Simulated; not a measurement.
Theory: DFT r2SCAN, scalar-relativistic, plane waves, PAW. Settings: cutoff 500 eV, Γ-centred meshes no coarser than 0.19 Å⁻¹ for metals and 0.3 Å⁻¹ for insulators (2π included), Gaussian smearing.

Temperature and zero-point effects are left out. Only the structures computed here compete, so a lower one can exist. The k mesh leaves about 4 meV/atom of noise in metals. No run is spin-polarised.

19 distinct structures were compared, and only named types are asked about.

Question: Which is lower for Ge, the alpha-gallium or the beta-tin structure, and by how much?

Answer: The beta-tin structure, by 19 meV/atom. It takes 18.7 Å³/atom against 20.3.

Question: Which is lower for Ge, the beta-tin or the diamond structure, and by how much?

Answer: The diamond structure, by 363 meV/atom. It takes 22.8 Å³/atom against 18.7.

Question: Which is lower for Ge, the beta-tin or the simple hexagonal structure, and by how much?

Answer: The beta-tin structure, by 23 meV/atom. It takes 18.7 Å³/atom against 18.7.

Run times: 30 of the runs behind this (r2SCAN cell relaxation) needed 6.7 s to 7.5 min of wall time each (median 1.9 min), on 1 to 4 threads of various AMD EPYC, Arm Neoverse and Intel Xeon processors (where recorded). Some hosts were shared, so the times are rough. The program was a development build.
